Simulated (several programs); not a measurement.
NaLuO2 (R-3m) from semi-empirical methods to plane-wave DFT

A 4-atom cell of NaLuO2 (R-3m) from a materials database, relaxed with r2SCAN in the unnamed code, was computed with several methods. Space group R-3m (No. 166), trigonal; a = 3.317 Å, c = 16.439 Å in the conventional setting, 13.05 Å³ an atom. Around Na lie 6 O at 2.48 Å; around Lu lie 6 O at 2.24 Å; around O lie 3 Lu at 2.24 Å and 3 Na at 2.48 Å. No spin polarisation and no zero-point or thermal motion.

Space group R-3m:H (No. 166). a = 3.317 Å, b = 3.317 Å, c = 16.439 Å, α = 90.00°, β = 90.00°, γ = 120.00°

| atom | site | symmetry | x | y | z |
| --- | --- | --- | --- | --- | --- |
| Na | 3a | -3m | 0.0000 | 0.0000 | 0.0000 |
| Lu | 3b | -3m | 0.3333 | 0.6667 | 0.1667 |
| O | 6c | 3m | 0.0000 | 0.0000 | 0.2371 |

Gaps and times are for a single point on this cell; volume and bulk modulus come from each method's own relaxation or energy curve at fixed shape, which is too stiff where a cell has free coordinates or axes. Times are rough, from shared hosts (Arm Neoverse V1), and each method has its own mesh and cell size. A dagger marks a closed or tiny gap in a crystal that DFT finds insulating: a failure of the method or a wrong SCF state. A double dagger marks a value from a curve with shape and coordinates held. PM6 (MOPAC), PM7 (MOPAC), GFN1-xTB (tblite), GFN2-xTB (tblite) treat a cluster of cells at its zone centre, which samples few k points: where these miss a band edge, the gap comes out too large for that reason alone. Gaps from k meshes are read at a limited set of points (mesh, symmetry points, PBE's band edges), so each method's own least gap may be somewhat smaller. xTB and the PM methods were fitted mostly to molecules, and can miss a solid's gap by electronvolts. 

| method | kind | gap (eV) | own volume (Å³/atom) | bulk modulus (GPa) | atoms computed | processor time |
| --- | --- | --- | --- | --- | --- | --- |
| PBEsol | semilocal | – | 13.00 | – | 4 | – |
| light PBE (260 eV and a coarse mesh) | light plane-wave | 3.84 d | – | – | 4 | 1.4 s |
| GFN1-xTB (tblite) | tight binding | 1.52 | – | – | cluster | – |
| PM7 (MOPAC) | semi-empirical | 4.32 | – | – | cluster | – |
| PBE | semilocal | 3.77 d | 13.51 | 120‡ | 4 | – |
| LDA | semilocal | 3.61 d | 12.43 | – | 4 | – |
| GFN2-xTB (tblite) | tight binding | 0.11† | – | – | cluster | – |
| PM6 (MOPAC) | semi-empirical | 11.06 | – | – | cluster | – |
| r2SCAN | semilocal | 4.42 d | 13.05 | 134‡ | 4 | – |
| PBE+SOC | semilocal | 3.59 d | – | – | 4 | – |
| PBE0 | hybrid | 6.31 d | – | – | 4 | – |
| HSE06 | hybrid | 5.59 d | 13.22 | – | 4 | – |
| DDH-PBE0 | hybrid | 6.54 d | – | – | 4 | – |
| r2SCAN0 | hybrid | 6.77 d | – | – | 4 | – |

Against HSE06 (5.59 eV) and with closed or daggered gaps left aside, the nearest gap at the points sampled is that of PBE0 (+0.72 eV) and the farthest that of PM6 (MOPAC) (+5.47 eV). HSE06 is only a yardstick of convenience: for gaps this wide it usually falls short of measured ones, so a larger value can be the better one.

Volumes against r2SCAN's: PBEsol -0.4 %, PBE +3.5 %, LDA -4.8 %, HSE06 +1.3 %.

Runs without a result: GLLB-SC (GPAW) (single point), PBE/single zeta (GPAW) (single point).

Only the rows marked +SOC include spin-orbit coupling.
